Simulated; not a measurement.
**NMR crystallography of In2O3 with Ba replacing In: given against relaxed positions**

Start: a supercell of In2O3 (corundum type, R-3c) built from a COD entry, with all atoms left at the host's positions.

```cif
data_structure
_symmetry_space_group_name_H-M 'P 1'
_symmetry_Int_Tables_number 1
_cell_length_a 7.9710
_cell_length_b 7.9710
_cell_length_c 7.9710
_cell_angle_alpha 87.003
_cell_angle_beta 87.003
_cell_angle_gamma 87.003
_cell_volume 504.44
loop_
_atom_site_label
_atom_site_type_symbol
_atom_site_fract_x
_atom_site_fract_y
_atom_site_fract_z
_atom_site_occupancy
Ba1 Ba 0.35731 0.35731 0.35731 1
In2 In 0.85731 0.85731 0.35731 1
In3 In 0.85731 0.35731 0.85731 1
In4 In 0.35731 0.85731 0.85731 1
In5 In 0.14269 0.14269 0.14269 1
In6 In 0.64269 0.64269 0.14269 1
In7 In 0.64269 0.14269 0.64269 1
In8 In 0.14269 0.64269 0.64269 1
In9 In 0.64269 0.64269 0.64269 1
In10 In 0.14269 0.14269 0.64269 1
In11 In 0.14269 0.64269 0.14269 1
In12 In 0.64269 0.14269 0.14269 1
In13 In 0.85731 0.85731 0.85731 1
In14 In 0.35731 0.35731 0.85731 1
In15 In 0.35731 0.85731 0.35731 1
In16 In 0.85731 0.35731 0.35731 1
O17 O 0.60100 0.39900 0.75000 1
O18 O 0.10100 0.89900 0.75000 1
O19 O 0.10100 0.39900 0.25000 1
O20 O 0.60100 0.89900 0.25000 1
O21 O 0.75000 0.60100 0.39900 1
O22 O 0.25000 0.10100 0.39900 1
O23 O 0.25000 0.60100 0.89900 1
O24 O 0.75000 0.10100 0.89900 1
O25 O 0.39900 0.75000 0.60100 1
O26 O 0.89900 0.25000 0.60100 1
O27 O 0.89900 0.75000 0.10100 1
O28 O 0.39900 0.25000 0.10100 1
O29 O 0.39900 0.60100 0.25000 1
O30 O 0.89900 0.10100 0.25000 1
O31 O 0.89900 0.60100 0.75000 1
O32 O 0.39900 0.10100 0.75000 1
O33 O 0.25000 0.39900 0.60100 1
O34 O 0.75000 0.89900 0.60100 1
O35 O 0.75000 0.39900 0.10100 1
O36 O 0.25000 0.89900 0.10100 1
O37 O 0.60100 0.25000 0.39900 1
O38 O 0.10100 0.75000 0.39900 1
O39 O 0.10100 0.25000 0.89900 1
O40 O 0.60100 0.75000 0.89900 1
```

Atoms are numbered from 1 in the order listed; like atoms form one site, named after its first atom.

All values are calculated (DFT, PBE, plane waves and PAW, scalar-relativistic, 420 eV cutoff, Γ-centred 3×3×3 k-points, Fermi–Dirac smearing 0.01 eV, cell charge -1), not measured.

The largest force at the start is 6.1 eV/Å. Relaxing the ions at fixed cell moves them by 0.507 Å at most (atom 1, Ba) and 0.158 Å rms.

```json
{"site": "Ba", "atom": "1", "moved (Å)": "0.507", "first shell before": "6 O at 2.12–2.26 Å", "first shell after": "6 O at 2.38–2.70 Å", "V_zz before (10²¹ V/m²)": "3.75", "η before": "0.00"}
{"site": "In2", "atom": "2", "moved (Å)": "0.042", "first shell before": "6 O at 2.12–2.26 Å", "first shell after": "6 O at 2.10–2.38 Å", "V_zz before (10²¹ V/m²)": "4.95", "η before": "0.14"}
{"site": "In6", "atom": "6", "moved (Å)": "0.089", "first shell before": "6 O at 2.12–2.26 Å", "first shell after": "6 O at 2.06–2.27 Å", "V_zz before (10²¹ V/m²)": "5.45", "η before": "0.46"}
{"site": "In9", "atom": "9", "moved (Å)": "0.024", "first shell before": "6 O at 2.12–2.26 Å", "first shell after": "6 O at 2.13–2.22 Å", "V_zz before (10²¹ V/m²)": "4.87", "η before": "0.00"}
{"site": "In10", "atom": "10", "moved (Å)": "0.031", "first shell before": "6 O at 2.12–2.26 Å", "first shell after": "6 O at 2.09–2.28 Å", "V_zz before (10²¹ V/m²)": "4.29", "η before": "0.15"}
{"site": "In14", "atom": "14", "moved (Å)": "0.054", "first shell before": "6 O at 2.12–2.26 Å", "first shell after": "6 O at 2.07–2.32 Å", "V_zz before (10²¹ V/m²)": "5.44", "η before": "0.80"}
{"site": "O17", "atom": "17", "moved (Å)": "0.103", "first shell before": "4 In at 2.12–2.26 Å", "first shell after": "4 In at 2.13–2.38 Å", "V_zz before (10²¹ V/m²)": "-4.48", "η before": "0.56"}
{"site": "O19", "atom": "19", "moved (Å)": "0.076", "first shell before": "3 In at 2.12–2.26 Å, 1 Ba at 2.26 Å", "first shell after": "3 In at 2.07–2.19 Å; also 1 Ba at 2.70 Å", "V_zz before (10²¹ V/m²)": "-7.28", "η before": "0.49"}
{"site": "O29", "atom": "29", "moved (Å)": "0.423", "first shell before": "3 In at 2.12–2.26 Å, 1 Ba at 2.12 Å", "first shell after": "3 In at 2.06–2.16 Å, 1 Ba at 2.38 Å", "V_zz before (10²¹ V/m²)": "5.27", "η before": "0.94"}
{"site": "O30", "atom": "30", "moved (Å)": "0.117", "first shell before": "4 In at 2.12–2.26 Å", "first shell after": "4 In at 2.10–2.29 Å", "V_zz before (10²¹ V/m²)": "-4.41", "η before": "0.62"}
{"site": "O31", "atom": "31", "moved (Å)": "0.093", "first shell before": "4 In at 2.12–2.26 Å", "first shell after": "4 In at 2.11–2.25 Å", "V_zz before (10²¹ V/m²)": "-4.28", "η before": "0.64"}
{"site": "O32", "atom": "32", "moved (Å)": "0.060", "first shell before": "4 In at 2.12–2.26 Å", "first shell after": "4 In at 2.11–2.32 Å", "V_zz before (10²¹ V/m²)": "-4.89", "η before": "0.58"}
```

Task: How do the gradients change?

Result: 

```csv
site,atom,V_zz after,η after,change of V_zz
Ba,1,16.83,0.00,+13.08
In2,2,6.62,0.38,+1.67
In6,6,-6.58,0.84,–
In9,9,0.75,0.00,-4.12
In10,10,5.05,0.70,+0.76
In14,14,-9.71,0.49,–
O17,17,-4.04,0.65,+0.44
O19,19,-7.07,0.66,+0.21
O29,29,-8.17,0.64,–
O30,30,-4.57,0.89,-0.16
O31,31,3.90,0.92,–
O32,32,-5.27,0.46,-0.38
```

The largest change of V_zz along a kept axis is on Ba, from 3.75 to 16.83. Where |V_zz| stays above 0.1 and the axes keep their order, η moves most on In10, from 0.15 to 0.70. On In6, In14, O29, O31 the largest principal value lies along another axis in the second run, so the two V_zz can't be compared directly. The table leaves out 4 of the 16 sites, with |V_zz| up to 5.78; their tensors move by 3.21 at most along any direction. The statements above cover all sites. The electronic state changes along with the positions (a gap opens), so the changes aren't those of geometry alone. The host's own positions weren't relaxed first, so part of the change far from the defect can be the host's relaxation.

The defect repeats with the cell of 40 atoms, so it feels its images: sites between two images don't show the values beside a lone defect, and zeros or small values of η there can come from the images' arrangement. In and O carry a gradient in the pure host already, so the values there aren't the defect's effect alone. A uniform background compensates the cell's charge. Without spin–orbit coupling (the program notes it for Ba and In) the gradients can shift by some per cent, and by up to a factor of two, as the program warns.
Before: The run isn't spin-polarised, and a state with spin may lie lower. The defect cell has no gap above 0.1 eV on its mesh, so the values can hang on the smearing and the k-mesh. The cell keeps the host's lattice, where the PBE pressure is 15 GPa (in a charged cell this depends on the convention for the mean potential). The neighbours have not yet relaxed around the defect (largest force 6.1 eV/Å), so the values at and beside it are those of a strained start, not of the defect in a real crystal.
After: The relaxation keeps the site symmetry 3 of the start, so the impurity can move only along its axis; a start off the site could end lower. The cell keeps the host's lattice, where the PBE pressure is 12 GPa (in a charged cell this depends on the convention for the mean potential).

Timing: of two timed runs behind this (inputs of 40 atoms), the shorter took 72 s of wall time and the longer 4.5 min, on one thread of Intel Xeon 6975P-C (Granite Rapids). Launch command: `dft run input.yaml --threads 1 --pin off --max-ram 3072MiB --backend cpu --events-out ev --progress --plain --runs-dir out`. The machines were shared with other jobs. The program was a development build.
